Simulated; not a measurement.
# Ni3Pt: a fit and a missing row

Ni3Pt, Pm-3m, a = 3.656 Å. The structure is a Materials Project entry; whether it is the stable form wasn't checked. The program: PBE, PAW, 420 eV, Γ-centred 12×12×12 mesh on 4 atoms, Gaussian smearing 0.10 eV; collinear spin, largest moment 0.8 μB. Symmetry fixes shape and atoms, so the cell is only scaled; pressure is positive in compression.

```tsv
V (Å³/atom)	P (GPa)
10.752	35.63
11.119	24.15
11.485	14.65
11.852	6.70
12.219	-0.02
12.585	?
12.952	-10.42
13.440	-15.54
```

Task: Take V0 = 12.219 Å³/atom, count pressures from its P0 = -0.02 GPa, fit the third-order Birch–Murnaghan form to the other rows, and predict the missing pressure.

Result: With the Eulerian strain f = ½[(V0/V)^(2/3) − 1] and y = (P − P0)/[3f(1 + 2f)^(5/2)], the form is the line y = B0 + 1.5 B0 (B0′ − 4) f. Rows (f, y): 0.04450, 215.8; 0.03246, 212.1; 0.02108, 209.2; 0.01027, 207.3; -0.01905, 200.5; -0.03076, 197.1. Means f = 0.009750, y = 207.00; Σ(Δf)² = 0.004322, ΣΔfΔy = 1.035; the slope is their ratio. y = 204.7 + 239.4 f GPa, so B0 = 204.7 GPa and B0′ = 4 + 2 × (239.4)/(3 × 204.7) = 4.78. At V = 12.585, f = -0.00974, y = 202.37 and P = -5.65 GPa. The run gave -5.68 GPa, so the fit is 0.03 GPa too high, within the rms miss on the fitted rows (0.04 GPa). Note that the largest moment runs from 0.58 to 0.81 μB along the series.

The largest moment runs from 0.58 to 0.81 μB along the series, so B0 and B0′ hold the change of the moment too.

Spin–orbit coupling is left out, which can shift energies with elements as heavy as these.

Wall-clock times with 4 atoms in the input, where recorded: PBE single point (7 runs), 36 to 64 s each on one thread (processor not recorded); PBE cell relaxation, 54 s on 2 threads of AMD EPYC 7B13 (Zen 3). Launch command of the longest: `dft run input.yaml --threads 1 --pin off --max-ram 2560MiB --backend cpu --events-out ev --progress --plain --runs-dir out`. The times give a sense of scale, and aren't a controlled comparison. Some hosts were shared, and the program was a development build.
